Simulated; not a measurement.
**BeSe: the effect of functional**

The system is BeSe.

```xyz
2
Lattice="0.0000 2.5350 2.5350 2.5350 0.0000 2.5350 2.5350 2.5350 0.0000" Properties=species:S:1:pos:R:3 pbc="T T T"
Se    3.8025    3.8025    3.8025
Be    0.0000    0.0000    0.0000
```

Alike in all runs:

| Item | Value |
| --- | --- |
| Program | unnamed code |
| Task | band structure |
| Potentials or basis | all-electron LAPW, scalar-relativistic |
| Basis error allowed | 0.001 eV/atom |
| k mesh | 9 × 9 × 9 |
| Occupations | fermi-dirac, width 0.05 eV |
| Spin | no spin polarisation |

```csv
functional,cutoff,gap on the mesh (eV),pressure (GPa)
LDA,259 eV (chosen from the basis error),2.47,0.6
PBEsol,258 eV (chosen from the basis error),?,?
r2SCAN,258 eV (chosen from the basis error),3.09,4.8
```

Task: What does the run with functional PBEsol give?

Result: gap on the mesh 2.47 eV; pressure 2.9 GPa.

Caveats: the mesh misses the band edges, which the band path finds closer together.

Runs at the PBE level aren't shown here.

Wall times with 2 atoms in the input: LDA band structure, 8.4 s; PBEsol band structure, 8.9 s; r2SCAN band structure, 11 s. They ran on one thread of Arm Neoverse V2. This isn't a like-for-like benchmark. The hosts were shared with other jobs. The program was a development build.
